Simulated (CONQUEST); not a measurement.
TiNi:

```
Ni Ti
1.0
     2.98807    0.00000    0.00000
     0.00000    2.98807    0.00000
     0.00000    0.00000    2.98807
Ni Ti
1 1
Direct
  0.00000 0.00000 0.00000
  0.50000 0.50000 0.50000
```

The cell comes from a database or a generator and needn't be the stable form of this composition.

* Program: CONQUEST 1.3
* Task: single point
* Functional: PBE
* Potentials or basis: PseudoDojo NC PBE, DZP, grid cutoff 150 Ha
* k mesh: 9 × 9 × 9
* Occupations: fermi-dirac, width 0.05 eV
* Spin: collinear spin, ferromagnetic start
* Starting moments: [1.0, 1.0] μB

On this cell: pressure 6.2 GPa; largest force zero by symmetry; net moment 0.00 μB per cell; band gap on the k mesh none (metal or under the smearing width).

The same run follows on a disturbed copy (atoms moved at random, drawn with an rms of 0.05 Å):

```
Ni Ti
1.0
     2.98807    0.00000    0.00000
     0.00000    2.98807    0.00000
     0.00000    0.00000    2.98807
Ni Ti
1 1
Cartesian
  2.9481 0.0038 0.0564
  1.5226 1.4795 1.4884
```

**Question.** What does the disturbed cell give?

**Answer.** The energy (extrapolated to zero smearing) moves by +11.6 meV/atom; pressure 6.5 GPa; largest force 0.502 eV/Å; net moment 0.00 μB per cell; band gap on the k mesh none (metal or under the smearing width).

Forces on the atoms (eV/Å):
```
Ni   0.363 -0.097 -0.333
Ti  -0.355  0.095  0.330
```

Stress tensor (GPa, compression positive):
```
 6.45 -0.07 -0.17
-0.07  6.55  0.02
-0.17  0.02  6.45
```

Caveats: the basis of atomic orbitals isn't converged, which shifts pressures, moduli and gaps.

Run times: of two timed runs behind this (PBE single point), the shorter needed 12 min of wall time and the longer 15 min, on one thread of AMD EPYC 7B13 (Zen 3). Launch command: `OMP_NUM_THREADS=1 Conquest`. The hosts were shared with other jobs, which can slow a run.
